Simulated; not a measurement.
# Ideal shear of a crystal plane in GaAs

Level of theory: DFT r2SCAN, scalar-relativistic, plane waves, PAW. Settings: plane waves to 500 eV, k-mesh 8×8×3 (Γ-centred), Gaussian smearing 0.05 eV. No spin polarisation. Energies are free energies at this smearing, counted from the undisturbed cell; pressure is positive in compression.

The starting cell (relaxed at this level):

```
Ga As
1.0
     2.83320   -2.83320    0.00000
     2.83320    0.00000   -2.83320
     5.66641    5.66641    5.66641
Ga As
3 3
Direct
  0.00000 0.00000 0.79170
  0.33333 0.33333 0.45837
  0.66667 0.66667 0.12503
  0.66667 0.66667 0.87503
  0.00000 0.00000 0.54170
  0.33333 0.33333 0.20837
```

The cut lies on the cell's a–b face, a (1 -1 1) plane (indices in the standard cell, whose axes needn't be the Cartesian ones shown) of area 13.90 Å², between layers 2.45 Å apart. Vector c is tilted by f times 1·a + 0·b (length 4.007 Å) with the atoms' Cartesian places fixed: one unrelaxed fault a cell. The traction is dγ/du, the slope of γ against the slip u in Å. Some rows repeat others by symmetry and weren't run.

| f | γ (mJ/m²) | traction (GPa) |
| --- | --- | --- |
| 0.0000 | 0 | 0.0 |
| 0.1000 | 81 | 4.1 |
| 0.2000 | 333 | 8.5 |
| 0.3000 | 739 | 11.3 |
| 0.4000 | 1167 | 9.0 |
| 0.5000 | 1362 | 0.0 |
| 0.6000 | 1167 | -9.0 |
| 0.7000 | 739 | -11.3 |
| 0.8000 | 333 | -8.5 |
| 0.9000 | 81 | -4.1 |

Question: Read off the first barrier and the stress needed to climb it, and compare with Frenkel's sinusoid.

Answer: The first sampled maximum lies at f = 0.500, a slip of 2.00 Å, with γ ≈ 1362 mJ/m², which stands in for the unstable fault energy γ_us, and the steepest sampled slope before it is 11.3 GPa. A sinusoid γ = γ_us sin²(πu/λ) with its maximum there has λ = 4.01 Å and a largest slope πγ_us/λ = 10.7 GPa (1 mJ/m² per Å = 0.01 GPa). The stand-in is too high: the stress and forces give a traction of 3.0 GPa across the line at this point, so it is no saddle, and slip that bends off the line crosses lower.

Question: Is there a metastable fault on this line?

Answer: Apart from points where γ returns to about zero, no local minimum shows among the samples, so at this sampling the line offers no fault for a dislocation to split on; a fault can still lie off the line.

The cut is rigid; relaxing the faces lowers these energies and usually the stresses.

The gap closes along the scan, which can put kinks into the curve.

Cost: 6 runs of about 11 core-minutes in all, on AMD EPYC 7R43 (Zen 3) (shared hosts).